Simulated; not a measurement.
Crystal: TlNi2S2.

```
CELL_PARAMETERS angstrom
-1.89600 1.89600 6.38500
1.89600 -1.89600 6.38500
1.89600 1.89600 -6.38500
ATOMIC_POSITIONS crystal
Tl 0.00000 0.00000 0.00000
Ni 0.25000 0.75000 0.50000
Ni 0.75000 0.25000 0.50000
S 0.64000 0.64000 0.00000
S 0.36000 0.36000 0.00000
```

```yaml
Program: an electronic-structure code
Task: relaxation of cell and atoms
Functional: RPBE
Dispersion: D3(BJ)
Potentials_or_basis: built-in PAW
Cutoff: "420 eV (not typed: the program's choice for these potentials)"
k_mesh: 10 × 10 × 10
Occupations: fermi-dirac, width 0.05 eV
Spin: collinear spin, ferromagnetic start
Starting_moments: "[0.0, 1.0, 1.0, 0.0, 0.0] μB"
```

At the start: volume 18.36 Å³/atom.

Task: Where does the relaxation end?

Result: It ends after 9 steps and the volume is 14.22 Å³/atom (-22.6 %); space group I4/mmm (No. 139, to 0.05 Å); moment 0.00 μB per cell.

Step by step:
| step | energy change (eV) | largest force (eV/Å) | volume (Å³) |
| --- | --- | --- | --- |
| 1 | 0.0000 | 1.1277 | 91.81 |
| 2 | -0.9381 | 1.1093 | 80.73 |
| 3 | -1.3703 | 0.4741 | 72.63 |
| 4 | -1.3971 | 0.5376 | 69.05 |
| 5 | -1.4286 | 0.0902 | 70.98 |
| 6 | -1.4346 | 0.0250 | 70.81 |
| 7 | -1.4363 | 0.0001 | 71.01 |
| 8 | -1.4363 | 0.0006 | 71.08 |
| 9 | -1.4294 | 0.0011 | 71.08 |

Final structure:
```cif
data_structure
_symmetry_space_group_name_H-M 'P 1'
_symmetry_Int_Tables_number 1
_cell_length_a 6.0072
_cell_length_b 6.0072
_cell_length_c 6.0072
_cell_angle_alpha 144.966
_cell_angle_beta 144.966
_cell_angle_gamma 50.386
_cell_volume 71.08
loop_
_atom_site_label
_atom_site_type_symbol
_atom_site_fract_x
_atom_site_fract_y
_atom_site_fract_z
_atom_site_occupancy
Tl1 Tl 0.00000 0.00000 0.00000 1
Ni1 Ni 0.25000 0.75000 0.50000 1
Ni2 Ni 0.75000 0.25000 0.50000 1
S1 S 0.63631 0.63631 0.00000 1
S2 S 0.36369 0.36369 0.00000 1
```

Caveat: the volume moved by over 15 %; the plane-wave basis is chosen anew once the cell has moved, so the energies of steps on either side of that aren't comparable; the volume moved by -23 % from the deposited cell, more than functionals usually miss; pairwise dispersion overbinds metals, which lowers pressure and volume; the PAW data sets come from PBE, with cores solved anew for the run's functional, which leaves a small shift of forces and pressure; the starting moments weren't kept.

Time and hardware: the RPBE+D3(BJ) cell relaxation behind this (5 atoms in its input) took 4.7 min on 2 threads of Intel Xeon Platinum 8259CL (Skylake/Cascade Lake), with a peak memory of 0.82 GiB. The command was `dft run input.yaml --threads 2 --pin off --max-ram 5632MiB --backend cpu --events-out ev --progress --plain --runs-dir out`. The host was shared, and the program was a development build.
